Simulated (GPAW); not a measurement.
SiC (Moissanite):

```xyz
4
Lattice="3.0760 0.0000 0.0000 -1.5380 2.6639 0.0000 0.0000 0.0000 5.0480" Properties=species:S:1:pos:R:3 pbc="T T T"
Si    1.5380    0.8880    2.5240
Si    0.0000    1.7759    0.0000
C     1.5380    0.8880    4.4675
C     0.0000    1.7759    1.9435
```

```yaml
Program: GPAW 26.7.0
Task: relaxation of cell and atoms
Functional: revPBE
Dispersion: D3
Potentials_or_basis: the program's PAW data sets (release 1.2.1) made for this functional
Cutoff: 800 eV
Basis: pw
k_mesh: 7 × 7 × 4
Occupations: fermi-dirac, width 0.05 eV
Spin: no spin polarisation
```

At the start: pressure 3.4 GPa; volume 10.34 Å³/atom.

Where does the relaxation end?

Over 25 steps the energy falls by 10.7 meV/atom and the volume is 10.50 Å³/atom (+1.5 %); space group P6_3mc (No. 186, to 0.05 Å).

Step by step:
```csv
step,energy change (eV),largest force (eV/Å),pressure (GPa),volume (Å³)
1,0.0000,0.7609,3.39,41.36
2,-0.0216,0.5171,2.88,41.43
3,-0.0393,0.0687,2.09,41.56
4,-0.0320,0.4290,1.09,41.76
5,-0.0339,0.3844,1.05,41.76
6,-0.0370,0.3006,0.97,41.78
7,-0.0400,0.1885,0.86,41.79
8,-0.0420,0.0614,0.73,41.81
9,-0.0422,0.0655,0.58,41.84
10,-0.0422,0.0641,0.57,41.84
11,-0.0422,0.0612,0.57,41.85
12,-0.0422,0.0570,0.55,41.85
13,-0.0423,0.0515,0.54,41.85
14,-0.0423,0.0449,0.52,41.85
15,-0.0424,0.0373,0.50,41.86
16,-0.0424,0.0290,0.47,41.86
17,-0.0425,0.0192,0.44,41.87
18,-0.0425,0.0082,0.39,41.88
19,-0.0426,0.0035,0.34,41.89
20,-0.0426,0.0143,0.27,41.90
21,-0.0427,0.0229,0.20,41.92
22,-0.0427,0.0280,0.11,41.93
23,-0.0427,0.0286,0.02,41.95
24,-0.0428,0.0241,-0.07,41.97
25,-0.0428,0.0144,-0.15,41.98
```

Final structure:
```xyz
4
Lattice="3.0916 0.0000 0.0000 -1.5458 2.6774 0.0000 0.0000 0.0000 5.0719" Properties=species:S:1:pos:R:3 pbc="T T T"
Si    1.5458    0.8925    2.5593
Si    0.0000    1.7850    0.0233
C     1.5458    0.8925    4.4653
C     0.0000    1.7850    1.9293
```

Caveat: the real-space grid changes only in steps as the cell moves.

Time and hardware: the revPBE+D3 cell relaxation behind this (4 atoms in its input) took 2.8 min on one thread of Intel Xeon 6975P-C (Granite Rapids). The host was shared, so the time is rough.
